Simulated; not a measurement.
# GdTiGe

Method: PBE, scalar-relativistic; collinear spin; PAW, 420 eV, Γ-centred 10×10×10 mesh, 0.05 eV Gaussian smearing; PAW files: the program's generated set soft_2.

```xyz
6
Lattice="-2.0345 2.0345 7.8266 2.0345 -2.0345 7.8266 2.0345 2.0345 -7.8266" Properties=species:S:1:pos:R:3 pbc="T T T"
Gd    0.0000    0.0000    5.0899
Gd    0.0000    0.0000   10.5634
Ti    0.0000    2.0345    0.0000
Ti    2.0345    0.0000    0.0000
Ge    0.0000    0.0000    1.8744
Ge    0.0000    0.0000   13.7789
```

The chain of runs began from a cell as deposited in COD, expanded in volume.

Magnetic state: ferromagnetic, site spin moments Gd 7.22; Ti 0.77; Ge -0.05 μB.

The run above is the reference. The same cell was run again with other input settings; several of them aren't fit for production, so the rows show the settings' effect and aren't properties of the material.

| keys changed | outcome | ΔE (meV/atom) | P (GPa) | gap on the mesh (eV) | cell moment (μB) | largest force component (eV/Å) | SCF iterations | rough core-seconds | new warnings |
| --- | --- | --- | --- | --- | --- | --- | --- | --- | --- |
| none (reference) | converged | 0.0 | 0.0 | metal | 17.52 | 0.002 | – | – | – |
| scf.n_extra_bands: 32 | converged | 0.0 | 0.0 | metal | 17.52 | 0.002 | 24 | 800 | – |

ΔE is the energy with the smearing extrapolated to zero. It is left out where the change alters the Hamiltonian or the spin treatment. The varied runs start from atomic densities (corrected by the program's trained start where that serves), with the default search for lower states unless a row changes it, while the reference went on from a saved state, so a magnet may end in another state whatever the setting.

(1) What happens with these changes: basis.ecutwfc: 420 → "450 eV"; scf.mixing.preconditioner: "kerker_dos"?

Answer:

(1) outcome converged, ΔE (meV/atom) -0.4, P (GPa) 0.0, gap on the mesh (eV) metal, cell moment (μB) 17.52, largest force component (eV/Å) 0.002, SCF iterations 25, rough core-seconds 600.

1 further run (cut off, refused for memory, with changed atoms or starts, or in doubt) is left out.

Of the reference: Without a U the 4f levels of Gd lie too near the Fermi level, so their share of the states there, and what hangs on it, is overstated. These numbers lack spin–orbit coupling. The run wasn't fully tested for a lower electronic state. Site moments are of spin, integrated over atomic spheres. Only parallel moments were tried, so the real magnetic order may be another.

Hardware used for the timed run behind this: 4 threads of Arm Neoverse N1. The host was shared with other jobs. The program was a development build.
